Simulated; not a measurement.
# MoF$_{6}$ (Im-3m) at 2 levels of theory

One geometry, relaxed with PBE; plane waves with PAW potentials, scalar-relativistic. No spin polarisation. +U rows take U_eff Mo 4.38 eV on the d shells. Gaps are the least over mesh and band path; pressure is positive in compression.

```xyz
7
Lattice="-3.3975 3.3975 3.3975 3.3975 -3.3975 3.3975 3.3975 3.3975 -3.3975" Properties=species:S:1:pos:R:3 pbc="T T T"
Mo    0.0000    0.0000    0.0000
F     0.0000    0.0000    4.9505
F     0.0000    0.0000    1.8444
F     1.8444    0.0000    0.0000
F     4.9505    0.0000    0.0000
F     0.0000    4.9505    0.0000
F     0.0000    1.8444    0.0000
```

```
level  cutoff (eV)  k mesh  gap (eV)  pressure (GPa)
  PBE          420   6×6×6      4.26             0.0
```

Question: What comes out on the same cell with PBE+U?

Answer:
```json
{"level": "PBE+U", "cutoff (eV)": "420", "k mesh": "6×6×6", "gap (eV)": "4.33", "pressure (GPa)": "0.1"}
```

The cell holds layers, chains or molecules and no dispersion correction was added, so their binding is poorly described.

It was relaxed from a Materials Project cell.

Wall time of the runs with 7 atoms in the input, where recorded: PBE cell relaxation, 10 s; PBE single point, 74 s; PBE+U single point, 87 s. They ran on one thread of Intel Xeon at 2.7 GHz. This isn't a like-for-like benchmark. The hosts were shared with other jobs. The program was a development build.
